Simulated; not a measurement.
## LaAgSb$_{2}$: relaxation

The command:

```bash
dft run input.yaml --threads 2 --pin off --max-ram 2560MiB --backend cpu --events-out ev --progress --plain --runs-dir out
```

input.yaml:

```yaml
crystal:
  lattice:
    - [4.41009, 0.0, 0.0]
    - [0.0, 4.41009, 0.0]
    - [0.0, 0.0, 10.913431]
  atoms:
    - { symbol: Ag, position: [0.75, 0.25, 0.0] }
    - { symbol: Ag, position: [0.25, 0.75, 0.0] }
    - { symbol: La, position: [0.25, 0.25, 0.7651] }
    - { symbol: La, position: [0.75, 0.75, 0.2349] }
    - { symbol: Sb, position: [0.25, 0.25, 0.322] }
    - { symbol: Sb, position: [0.75, 0.75, 0.678] }
    - { symbol: Sb, position: [0.75, 0.25, 0.5] }
    - { symbol: Sb, position: [0.25, 0.75, 0.5] }
  symmetry: { tolerance: 0.0003 }
kpoints:
  mp_grid: { grid: [8, 8, 3], shift: [0, 0, 0] }
magnetization:
  spin_polarized: false
scf:
  occupations: { method: fermi_dirac }
  lower_state_search: "off"
hamiltonian:
  pseudopotentials: { kind: paw }
  xc: pbe
basis:
  ecutwfc: 420
  fft_grid_basis: typed
relax:
  max_steps: 80
  cell: { p_target: 0.0 }
output:
  forces: true
  stress: true
  eigenvalues: true
  bader: true
  populations: true
  elf: true
  write_potential: true
  volumetric_format: npy
  dos:
    e_range: [-12, 8]
    de: 0.05
    projected: { site_lists: { Ag: [Ag], La: [La], Sb: [Sb] } }
  write_density: true
checkpoint:
  read: saved_state
```

Origin of the cell: a database entry, scaled a little.

The smearing width isn't typed, so it takes its default of 0.1 eV.

The saved state is a converged single point of the same cell.

Excerpt of the output:

```
SCF iter   1: F=—  HF=-53619.419819 eV  Δρ=1.62e-3  dr2=1.40e-2
SCF iter   2: F=—  HF=-53619.418449 eV  Δρ=1.01e-3  dr2=6.94e-3
SCF iter   3: F=—  HF=-53619.417464 eV  Δρ=2.58e-4  dr2=5.33e-4
SCF iter   4: F=—  HF=-53619.417428 eV  Δρ=1.36e-4  dr2=5.12e-5
SCF iter   5: F=—  HF=-53619.417277 eV  Δρ=5.96e-5  dr2=1.52e-5
SCF iter   6: F=—  HF=-53619.417277 eV  Δρ=2.21e-5  dr2=1.34e-6
SCF iter   7: F=—  HF=-53619.417277 eV  Δρ=7.42e-6  dr2=2.49e-7
SCF iter   8: F=-53619.417277 eV  HF=-53619.417277 eV  Δρ=2.53e-6  dr2=2.39e-8
relax step   1: F+E_penalty+E_count = -53619.417277 eV  Δ(F+E_penalty+E_count) = +0.000e0 eV  max|allowed force component| = 3.819e0 eV/Å  Δτ_max = 0.0000 Å  P = +8.309 GPa  Ω = 212.254 Å³  ( […]
relax step   2: F+E_penalty+E_count = -53620.932907 eV  Δ(F+E_penalty+E_count) = -1.516e0 eV  max|allowed force component| = 2.386e0 eV/Å  Δτ_max = 0.1950 Å  P = +3.136 GPa  Ω = 221.364 Å³  e […]
relax step   3: F+E_penalty+E_count = -53621.747237 eV  Δ(F+E_penalty+E_count) = -8.143e-1 eV  max|allowed force component| = 1.583e0 eV/Å  Δτ_max = 0.1975 Å  P = +1.286 GPa  Ω = 223.445 Å³ […]
relax step   4: F+E_penalty+E_count = -53622.407400 eV  Δ(F+E_penalty+E_count) = -6.602e-1 eV  max|allowed force component| = 1.433e0 eV/Å  Δτ_max = 0.1948 Å  P = +0.045 GPa  Ω = 223.684 Å³ […]
relax step   5: F+E_penalty+E_count = -53623.150507 eV  Δ(F+E_penalty+E_count) = -7.431e-1 eV  max|allowed force component| = 1.548e0 eV/Å  Δτ_max = 0.1918 Å  P = -0.906 GPa  Ω = 222.284 Å³ […]
relax step   6: F+E_penalty+E_count = -53623.888206 eV  Δ(F+E_penalty+E_count) = -7.377e-1 eV  max|allowed force component| = 1.547e0 eV/Å  Δτ_max = 0.1909 Å  P = -1.332 GPa  Ω = 219.528 Å³ […]
relax step   7: F+E_penalty+E_count = -53624.499715 eV  Δ(F+E_penalty+E_count) = -6.115e-1 eV  max|allowed force component| = 1.350e0 eV/Å  Δτ_max = 0.1955 Å  P = -0.768 GPa  Ω = 214.833 Å³ […]
relax step   8: F+E_penalty+E_count = -53624.932164 eV  Δ(F+E_penalty+E_count) = -4.324e-1 eV  max|allowed force component| = 9.107e-1 eV/Å  Δτ_max = 0.1951 Å  P = +0.114 GPa  Ω = 211.256 Å³ […]
relax step   9: F+E_penalty+E_count = -53625.221029 eV  Δ(F+E_penalty+E_count) = -2.889e-1 eV  max|allowed force component| = 3.105e-1 eV/Å  Δτ_max = 0.2000 Å  P = +0.688 GPa  Ω = 211.486 Å³ […]
relax step  10: F+E_penalty+E_count = -53624.984038 eV  Δ(F+E_penalty+E_count) = +2.370e-1 eV  max|allowed force component| = 4.637e-1 eV/Å  Δτ_max = 0.1844 Å  P = -3.332 GPa  Ω = 230.149 Å³ […]
relax step  11: F+E_penalty+E_count = -53625.264536 eV  Δ(F+E_penalty+E_count) = -4.351e-2 eV  max|allowed force component| = 1.903e-2 eV/Å  Δτ_max = 0.0858 Å  P = +0.142 GPa  Ω = 214.695 Å³ […]
relax step  12: F+E_penalty+E_count = -53625.265546 eV  Δ(F+E_penalty+E_count) = -1.010e-3 eV  max|allowed force component| = 7.516e-3 eV/Å  Δτ_max = 0.0059 Å  P = +0.018 GPa  Ω = 215.254 Å³ […]
relax step  13: F+E_penalty+E_count = -53625.266112 eV  Δ(F+E_penalty+E_count) = -5.664e-4 eV  max|allowed force component| = 7.287e-3 eV/Å  Δτ_max = 0.0000 Å  P = +0.014 GPa  Ω = 215.254 Å³  stress off target by 3.11e-2 GPa […]
SCF 13 converged in 7 iterations: F = -53625.266112 eV  dr2 = 9.60e-12
basis re-selected at this cell: Δ(F+E_penalty+E_count) = -5.664e-4 eV, ΔP = -0.004 GPa vs the last step (what re-selecting the basis moved, of the pressure what is left beyond the Pulay corre […]
SCF converged after 7 iterations
Free energy (F): -53625.266112 eV
Harris-Foulkes:  -53625.266112 eV  (|F-HF|=0.00e0)
Internal energy: -53625.186506 eV  (E = F + TS)
E sigma→0 (E₀):  -53625.226309 eV
Entropy (-TS):   -0.079606 eV (-9.951 meV/atom)
Fermi energy:    11.994630 eV
--- Per-component energies (eV) ---
  E_band       = -1261.831281
  E_kinetic    = 2267.029304
  E_local      = -14759.729805  (includes V_loc(G=0)·N_el)
  E_nonlocal   = 1803.464814
  E_hartree    = 6757.642309
  E_xc         = -1203.247501
  E_vxc        = -1151.712279  (∫ρ·V_xc dr)
  E_paw        = -36943.160871  (= ΣΔE_a)
  E_vpaw       = -2936.168849  (= ΣTr[D̂ρ^β])
  E_aug_tail   = 0.000613  (compensation charges beyond the density's cutoff)
  E_ewald      = -11547.185370
  E_smearing   = -0.079606  (= −TS)
  Σ components = -53625.266112   (vs F -53625.266112, Δ=0.00e0)
--- Forces (eV/Å), atoms counted from 1 ---
  atom   1  Ag    -0.000000     0.000000    -0.000000
  atom   2  Ag    -0.000000     0.000000    -0.000000
  atom   3  La     0.000000     0.000000    -0.007287
  atom   4  La     0.000000     0.000000     0.007287
  atom   5  Sb     0.000000     0.000000     0.001725
  atom   6  Sb     0.000000     0.000000    -0.001725
  atom   7  Sb     0.000000     0.000000     0.000000
  atom   8  Sb     0.000000     0.000000     0.000000
  max |Σ_I F_I| component: 2.60e-18 eV/Å
--- Stress (GPa, compression-positive) ---
        0.005700       0.000000       0.000000
        0.000000       0.005700       0.000000
        0.000000       0.000000       0.031097
  P = ⅓ Tr σ = 0.0142 GPa (0.142 kbar)
--- Relaxed structure (12 steps of the walk, 11 accepted, 1 SCFs on fresh bases) ---
  F+E_penalty+E_count = -53625.266112 eV   max|allowed force component| = 7.287e-3 eV/Å   (the final SCF, on the basis selected at the relaxed cell)
  cell:  # Å, volume = 215.2536 Å³
    - [4.444593, 0.0, 0.0]
    - [0.0, 4.444593, 0.0]
    - [0.0, 0.0, 10.896485]
  atoms:
    - { symbol: Ag, position: [0.750000, 0.25, -3.179e-19] }
    - { symbol: Ag, position: [0.25, 0.750000, -3.179e-19] }
    - { symbol: La, position: [0.25, 0.25, 0.740133] }
    - { symbol: La, position: [0.750000, 0.750000, 0.259867] }
    - { symbol: Sb, position: [0.25, 0.25, 0.171039] }
    - { symbol: Sb, position: [0.750000, 0.750000, 0.828961] }
    - { symbol: Sb, position: [0.750000, 0.25, 0.5] }
    - { symbol: Sb, position: [0.25, 0.750000, 0.5] }
--- Löwdin populations: 8 sites ---
  site symbol       q [e]
     0     Ag     18.5025
     1     Ag     18.5025
     2     La     10.9558
     3     La     10.9558
     4     Sb     15.3578
     5     Sb     15.3578
     6     Sb     14.9886
     7     Sb     14.9886
  spilling = 0.003256 (of n_electrons = 120.000000)
--- Bader charges: 8 sites ---
  site symbol  charge [e]  shift [e]
     0     Ag     -0.2096     0.0000
     1     Ag     -0.2096     0.0000
     2     La      1.4186     0.0000
     3     La      1.4186     0.0000
     4     Sb     -0.6913     0.0000
     5     Sb     -0.6913     0.0000
     6     Sb     -0.5177     0.0000
     7     Sb     -0.5177     0.0000
  estimated error of the sums over rays = 4.9e-4 e
```

The starting structure.

Space group P4/nmm (No. 129); the run's cell has a = 4.410 Å, b = 4.410 Å, c = 10.913 Å, α = 90.00°, β = 90.00°, γ = 90.00°. Shortest distances: Sb–Sb 2.94 Å, Ag–Ag 3.12 Å, La–Sb 3.26 Å, Ag–La 3.38 Å.

After:

Space group P4/nmm (No. 129); the run's cell has a = 4.445 Å, b = 4.445 Å, c = 10.896 Å, α = 90.00°, β = 90.00°, γ = 90.00°. Shortest distances: Ag–Sb 2.90 Å, Ag–Ag 3.14 Å, Sb–Sb 3.14 Å, La–Sb 3.29 Å, Ag–La 3.60 Å.

* Free energy lowered by: 731.1 meV/atom
* Volume change: 1.41 %
* Final pressure: 0.01 GPa
* Relaxation steps listed: 13
* Formation energy (elements under the same functional, gases as molecules, uncorrected): -0.748 eV/atom

Caveats: no spin-orbit coupling, though heavy elements are present; the database entry stands far from equilibrium and may be faulty; the relaxation held the start's symmetry, so the end may be a saddle point.

It ran for 2.9 min on 2 threads of Intel(R) Xeon(R) Platinum 8488C (Sapphire Rapids), on a shared host, peak memory 0.84 GiB, from a saved density.
